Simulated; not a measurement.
**HfPt under changes of volume**

One of the cells (16.849 Å³/atom); the others are scaled copies at fixed shape and fractional positions:

```
Pt Hf
1.0
     3.23000    0.00000    0.00000
     0.00000    3.23000    0.00000
     0.00000    0.00000    3.23000
Pt Hf
1 1
Direct
  0.50000 0.50000 0.50000
  0.00000 0.00000 0.00000
```

```yaml
Program: an electronic-structure code
Functional: PBE
Potentials_or_basis: built-in PAW
Cutoff: "420 eV (not typed: the program's choice for these potentials)"
k_mesh: 8 × 8 × 8
Occupations: fermi-dirac, width 0.05 eV
Spin: no spin polarisation
```

```tsv
volume (Å³/atom)	energy over the lowest point (meV/atom)	pressure (GPa)
15.838	279.21	39.7
16.175	203.05	33.0
16.512	140.26	26.9
16.849	89.52	21.3
17.186	49.81	16.3
17.523	?	?
17.860	0.00	7.5
```

Question: What does the run at 17.523 Å³/atom give?

Answer: Energy over the lowest point 20.27 meV/atom; pressure 11.7 GPa.

Worked out: A Birch-Murnaghan fit of order 3 (a polynomial in V^(-2/3)) to the other rows has no minimum within the range. It gives 20.29 meV/atom at 17.523 Å³/atom, against the run's 20.27, and -dE/dV = 11.8 GPa, against 11.7.

Energies are extrapolated to zero smearing.

Timing: 7 timed runs behind this (PBE single point; inputs of 2 atoms) took 0.79 to 1.1 s of wall time each (median 0.9 s), on 2 threads of Arm Neoverse V2. Launch command: `dft run input.yaml --threads 2 --pin off --max-ram 5120MiB --backend cpu --events-out ev --progress --plain --runs-dir out`. The hosts were shared, so the times are rough. The program was a development build.
